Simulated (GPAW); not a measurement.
A run of GPAW 26.7.0:

File run.py:

```python
from ase import Atoms
from ase.dft.bandgap import bandgap
from ase.io import write
from ase.units import GPa
from gpaw import GPAW, PW, setup_paths

setup_paths.insert(0, '.')

atoms = Atoms(['As', 'Al'],
              cell=[[0.0, 2.8304, 2.8304],
                    [2.8304, 0.0, 2.8304],
                    [2.8304, 2.8304, 0.0]],
              scaled_positions=[[0.75, 0.75, 0.75],
                                [0.0, 0.0, 0.0]],
              pbc=True)

calc = GPAW(mode=PW(500),
            xc='PBE',
            kpts={'size': (7, 7, 7), 'gamma': True},
            occupations={'name': 'fermi-dirac', 'width': 0.01},
            nbands=11,
            convergence={'density': 1e-05, 'energy': 1e-05},
            maxiter=150,
            txt='gpaw.txt')
atoms.calc = calc
energy = atoms.get_potential_energy()
forces = atoms.get_forces()
stress = atoms.get_stress()
calc.write('gs.gpw')
write('result.traj', atoms)
print(f'Energy: {energy:.6f} eV')
print('Forces (eV/A):')
print(forces.round(4))
print('Stress (GPa):', (stress / GPa).round(3))
print('Fermi level:', round(calc.get_fermi_level(), 4), 'eV')
print(f'Gap: {bandgap(calc)[0]:.4f} eV, direct: {bandgap(calc, direct=True)[0]:.4f} eV')
```

Potentials or basis: PAW data sets generated in the run's folder for this functional, pw.

Run with:

```console
$ gpaw-setup -f PBE Al As
$ OMP_NUM_THREADS=1 python run.py
```

Hardware: 1 thread of Arm Neoverse V1 (shared host).

**Question.** How long does it take, and how much memory?

**Answer.** Run time: 9.1 s on 1 thread of Arm Neoverse V1 (shared host), peak memory 0.13 GiB. Counts: scf iterations 9, plane waves 1173, bands 11, k points 20.
